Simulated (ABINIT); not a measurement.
The system is TlF.

```xyz
2
Lattice="0.0000 2.7475 3.0400 2.5900 0.0000 3.0400 2.5900 2.7475 0.0000" Properties=species:S:1:pos:R:3 pbc="T T T"
Tl    0.0000    0.0000    0.0000
F     2.5900    2.7475    3.0400
```

```yaml
Program: ABINIT 10.8.3 (patched build)
Task: single point
Functional: PBE
Potentials_or_basis: JTH PAW PBE v2.0
Cutoff: 626 eV
k_mesh: 8 × 8 × 8
Occupations: fermi-dirac, width 0.05 eV
Spin: no spin polarisation
```

On this cell: pressure 3.6 GPa; largest force under 0.003 eV/Å; band gap on the k mesh 1.93 eV, direct.

The same run follows on a disturbed copy (atoms moved at random, drawn with an rms of 0.05 Å):

```
CELL_PARAMETERS angstrom
0.00000 2.74750 3.04000
2.59000 0.00000 3.04000
2.59000 2.74750 0.00000
ATOMIC_POSITIONS crystal
Tl 0.99367 0.00944 0.98162
F 0.48849 0.50213 0.49969
```

Question: What does the disturbed cell give?

Answer: The energy moves by +0.3 meV/atom; pressure 3.6 GPa; largest force 0.051 eV/Å; band gap on the k mesh 1.94 eV, direct.

Forces in eV/Å, atoms in the order of the input:
```
Tl   0.046  0.015  0.016
F   -0.046 -0.015 -0.016
```

Stress tensor (GPa, compression positive):
```
 7.60  0.00  0.00
 0.00  3.32  0.00
 0.00  0.00 -0.07
```

Caveats: spin-orbit coupling is left out, which as a rule narrows the gap of such compounds by several tenths of an eV.

A k mesh can miss the band edges.

Of two timed runs behind this (PBE single point; inputs of 2 atoms), the shorter took 2.9 min of wall time and the longer 7.3 min, on one thread of Arm Neoverse V1. Launch command: `abinit run.abi > log 2>&1`. The hosts were shared with other jobs, which can slow a run.
